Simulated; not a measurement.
# ZrIr under changes of volume

One of the cells (18.264 Å³/atom); the others are scaled copies at fixed shape and fractional positions:

```xyz
2
Lattice="3.3180 0.0000 0.0000 0.0000 3.3180 0.0000 0.0000 0.0000 3.3180" Properties=species:S:1:pos:R:3 pbc="T T T"
Ir    0.0000    0.0000    0.0000
Zr    1.6590    1.6590    1.6590
```

| Item | Value |
| --- | --- |
| Program | unnamed code |
| Functional | PBE |
| Potentials or basis | built-in PAW |
| Cutoff | 420 eV (not typed: the program's choice for these potentials) |
| k mesh | 8 × 8 × 8 |
| Occupations | fermi-dirac, width 0.05 eV |
| Spin | no spin polarisation |

```csv
volume (Å³/atom),energy over the lowest point (meV/atom),pressure (GPa)
17.168,?,?
17.534,8.63,6.0
17.899,0.00,1.7
18.264,0.52,-2.1
18.629,9.33,-5.6
18.995,25.65,-8.7
19.360,48.74,-11.5
```

Q: What does the run at 17.168 Å³/atom give?

A: Energy over the lowest point 27.38 meV/atom; pressure 10.7 GPa.

Worked out: A Birch-Murnaghan fit of order 3 (a polynomial in V^(-2/3)) to the other rows has its minimum at 18.06 Å³/atom with B0 = V·E''(V) = 190 GPa and B' = 4.0. It gives 27.44 meV/atom at 17.168 Å³/atom, against the run's 27.38, and -dE/dV = 10.6 GPa, against 10.7.

Energies are extrapolated to zero smearing.

Timing: 7 timed runs behind this (PBE single point; inputs of 2 atoms) needed 1 to 1.4 s of wall time each (median 1.2 s), on 2 threads of Intel Xeon at 2.7 GHz. Launch command: `dft run input.yaml --threads 2 --pin off --max-ram 5120MiB --backend cpu --events-out ev --progress --plain --runs-dir out`. The hosts were shared, and the program was a development build.
